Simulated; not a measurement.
TlSe (I4/mcm) from a database structure at its r2SCAN+rVV10 geometry, run at 2 levels of theory. Calculated for a static, non-magnetic cell.

The LDA input:
```yaml
crystal:
  lattice:
    - [-4.0111784266, 4.0111784266, 3.5140642197]
    - [4.0111784266, -4.0111784266, 3.5140642197]
    - [4.0111784266, 4.0111784266, -3.5140642197]
  atoms:
    - { symbol: Tl, position: [0.75, 0.75, 0.0] }
    - { symbol: Tl, position: [0.25, 0.25, 0.0] }
    - { symbol: Tl, position: [0.75, 0.25, 0.5] }
    - { symbol: Tl, position: [0.25, 0.75, 0.5] }
    - { symbol: Se, position: [0.1801853931, 0.6801853931, 0.8603707863] }
    - { symbol: Se, position: [0.3198146069, 0.1801853931, 0.5] }
    - { symbol: Se, position: [0.6801853931, 0.8198146069, 0.5] }
    - { symbol: Se, position: [0.8198146069, 0.3198146069, 0.1396292137] }
kpoints:
  mp_grid: { grid: [6, 6, 6] }
  band_path:
    path:
      - [0.0, 0.0, 0.0]
      - [0.0, 0.0, 0.5]
      - [-0.5, 0.5, 0.5]
      - [0.4418736932, 0.4418736932, -0.4418736932]
      - [-0.4418736932, 0.5581263068, 0.4418736932]
      - [0.25, 0.25, 0.25]
      - [0.0, 0.5, 0.0]
      - [0.125, 0.125, 0.375]
    npoints: 1
hamiltonian:
  xc: lda
scf:
  occupations: { method: fermi_dirac, width: 0.02 }
  n_extra_bands: 6
output:
  forces: true
  stress: true
  eigenvalues: true
```

Main results, then, where recorded, the levels near the gap in eV from the Fermi energy (columns number the bands from 0), one row a point of the path (Γ, X, M, Z, Z₀, P, N, X–P (0.50)):
```
Crystal: 8 atoms, lattice volume = 226.159 Å³
Symmetry: 16 space group operations
Space group: I4/mcm (ITA 140)
```
```
Basis set: ecut = 420 eV, 4367 PW (Γ)
k-points: 30 of 216
SCF converged after 7 iterations
Free energy (F): -66121.138000 eV
Internal energy: -66121.137562 eV  (E = F + TS)
E sigma→0 (E₀):  -66121.137781 eV
Entropy (-TS):   -0.000439 eV (-0.055 meV/atom)
Fermi energy:    7.964437 eV
--- Forces (eV/Å), atoms counted from 1 ---
  atom   1  Tl      0.00000      0.00000      0.00000
  atom   2  Tl      0.00000      0.00000      0.00000
  atom   3  Tl      0.00000      0.00000      0.00000
  atom   4  Tl      0.00000      0.00000      0.00000
  atom   5  Se    -0.04274    -0.04274      0.00000
  atom   6  Se    -0.04274      0.04274      0.00000
  atom   7  Se      0.04274    -0.04274      0.00000
  atom   8  Se      0.04274      0.04274      0.00000
--- Stress (GPa, compression-positive) ---
       -2.089926       0.000000       0.000000
        0.000000      -2.089926       0.000000
        0.000000       0.000000      -2.546477
  P = ⅓ Tr σ = -2.2421 GPa (-22.421 kbar)
```
```tsv
band_53	band_54	band_55	band_56	band_57	band_58	band_59	band_60
-3.125	-1.270	-1.270	-1.220	-0.906	0.913	1.544	3.123
-1.854	-1.606	-1.371	-1.346	-0.712	0.686	1.059	1.725
-1.989	-1.454	-1.454	-0.952	0.066	0.541	1.162	1.923
-1.637	-1.438	-1.438	-0.950	0.026	0.442	1.465	1.690
-1.637	-1.438	-1.438	-0.950	0.026	0.442	1.465	1.690
-2.139	-1.749	-1.749	-1.020	-1.020	0.690	0.690	3.518
-1.917	-1.471	-1.471	-1.115	-1.115	0.876	0.876	2.790
-1.776	-1.633	-1.477	-1.064	-0.749	-0.077	1.604	2.263
```

With LDA the bands overlap by 0.14 eV (counted from 1, band 58 peaks at M and band 59 bottoms out at X–P (0.50 of the way from X)): no gap.

Q: Another run on the same cell gave
```
Basis set: ecut = 420 eV, 4367 PW (Γ)
k-points: 13 of 64
hybrid outer 1: dexx = +5.703e-2 eV, tail = 2.80e-4 eV
hybrid outer 2: dexx = +6.620e-6 eV, tail = 1.43e-7 eV, Δε = 2.90e-3 eV, ΔF = 4.63e-3 eV/Å
hybrid outer 3: dexx = +1.514e-9 eV, tail = 9.26e-10 eV, Δε = 7.52e-5 eV, ΔF = 2.62e-4 eV/Å
hybrid SCF converged: 3 outer / 16 inner (+4 warm-up)
Free energy (F): -67662.904701 eV
Fermi energy:    7.682500 eV
--- Forces (eV/Å), atoms counted from 1 ---
  atom   1  Tl      0.00000      0.00000      0.00000
  atom   2  Tl      0.00000      0.00000      0.00000
  atom   3  Tl      0.00000      0.00000      0.00000
  atom   4  Tl      0.00000      0.00000      0.00000
  atom   5  Se    -0.18096    -0.18096      0.00000
  atom   6  Se    -0.18096      0.18096      0.00000
  atom   7  Se      0.18096    -0.18096      0.00000
  atom   8  Se      0.18096      0.18096      0.00000
--- Stress (GPa, compression-positive) ---
        0.689968       0.000000       0.000000
        0.000000       0.689968       0.000000
        0.000000       0.000000       0.373425
  P = ⅓ Tr σ = 0.5845 GPa (5.845 kbar)
```
```tsv
band_53	band_54	band_55	band_56	band_57	band_58	band_59	band_60
-3.647	-1.571	-1.571	-1.428	-1.308	2.118	2.895	4.497
-2.072	-1.947	-1.818	-1.611	-0.894	1.876	2.321	2.926
-2.258	-1.790	-1.790	-1.347	0.000	1.740	2.458	3.360
-1.934	-1.774	-1.774	-1.344	-0.040	1.631	2.793	3.029
-1.934	-1.774	-1.774	-1.344	-0.040	1.631	2.793	3.029
-2.623	-2.058	-2.058	-1.278	-1.278	1.920	1.920	4.882
-2.255	-1.798	-1.798	-1.384	-1.384	2.094	2.094	4.165
-2.088	-2.050	-1.775	-1.287	-0.955	1.060	2.964	3.554
```
Which level of theory and mesh gave it?

A: It is PBE0, judged by the exchange loop and the size of the gap (a near hybrid could fit too), on 4×4×4; the blocks that differ from the first input, but for the band path:
```yaml
kpoints:
  mp_grid: { grid: [4, 4, 4] }
hamiltonian:
  xc: pbe0
scf:
  occupations: { method: fixed }
  n_extra_bands: 6
```
With PBE0 the valence top lies at M and the conduction bottom at X–P (0.50 of the way from X), 1.06 eV higher; the smallest vertical gap, at Z, is 1.67 eV. With the atoms held, the mean pressure is +0.6 GPa (compression positive). (The program warns that its thresholds are loose for a hybrid's stress.)

The hybrids run on coarser meshes, which limits their stresses and small splittings of levels.

Totals of different functionals can't be compared.

Spin-orbit coupling is left out; in compounds of Pb, Bi, Tl or Hg it can lower a gap by up to about 1 eV, split its edges or invert the bands.

Overlapping bands make a metal at that level, for which these meshes are coarse; small forces, stresses and energy differences are uncertain. A small overlap in a semilocal functional can be an artefact that a hybrid or GW lifts.

The meshes of the hybrids are coarse, so their gaps aren't converged to the digits shown.

Cost: 5 timed runs behind this (inputs of 8 atoms) took 10 s to 2.5 min of wall time each (median 22 s), on 2 threads of AMD EPYC 7R13 (Zen 3), plus one NVIDIA H100 GPU for one of the runs. Among them: LDA single point, 10 s on 2 threads; PBE band structure, 20 s on 2 threads; r2SCAN+rVV10 relaxation, 64 s on 2 threads; PBE0 single point, 2.5 min on one NVIDIA H100 GPU, with 2 threads. The times give a sense of scale, and aren't a controlled comparison. The hosts were shared with other jobs. The program was a development build.
